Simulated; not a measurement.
SrAs2Ru2:

```xyz
5
Lattice="-2.0874 2.0874 5.7005 2.0874 -2.0874 5.7005 2.0874 2.0874 -5.7005" Properties=species:S:1:pos:R:3 pbc="T T T"
Ru    0.0000    2.0874    2.8502
Ru    2.0874    0.0000    2.8502
Sr    0.0000    0.0000    0.0000
As    0.0000    0.0000    4.0676
As    0.0000    0.0000    7.3334
```

The cell is a database's computed one.

```yaml
Program: an electronic-structure code
Task: single point
Functional: PBEsol
Potentials_or_basis: built-in PAW
Cutoff: "420 eV (not typed: the program's choice for these potentials)"
k_mesh: 9 × 9 × 9
Occupations: fermi-dirac, width 0.05 eV
Spin: no spin polarisation
```

On this cell: pressure -2.6 GPa; largest force 0.045 eV/Å; band gap on the k mesh none (metal or under the smearing width).

The same run follows on a disturbed copy (atoms moved at random, drawn with an rms of 0.05 Å):

```
Ru Sr As
1.0
    -2.08740    2.08740    5.70048
     2.08740   -2.08740    5.70048
     2.08740    2.08740   -5.70048
Ru Sr As
2 1 2
Direct
  0.75987 0.26847 0.52719
  0.24296 0.74630 0.49444
  0.99596 0.01207 0.00282
  0.35456 0.36337 0.00011
  0.64555 0.64101 0.00151
```

**Question.** What does the disturbed cell give?

**Answer.** The energy (extrapolated to zero smearing) moves by +17.8 meV/atom; pressure -2.7 GPa; largest force 1.412 eV/Å; band gap on the k mesh none (metal or under the smearing width).

Forces on the atoms (eV/Å):
```
Ru  -1.150 -0.815  0.089
Ru   0.593  0.585  0.396
Sr  -0.058  0.060 -0.107
As  -0.144  0.514 -0.273
As   0.759 -0.345 -0.104
```

Stress tensor (GPa, compression positive):
```
-3.04  0.16 -1.66
 0.16 -2.18  1.50
-1.66  1.50 -2.87
```

Caveats: the PAW data sets come from PBE, with cores solved anew for the run's functional, which leaves a small shift of forces and pressure.

Of two timed runs behind this (PBEsol single point; inputs of 5 atoms), the shorter took 8.8 s of wall time and the longer 1.9 min, on 2 threads of Arm Neoverse V2. Launch command: `dft run input.yaml --threads 2 --pin off --max-ram 5632MiB --backend cpu --events-out ev --progress --plain --runs-dir out`. The hosts were shared with other jobs. The program was a development build.
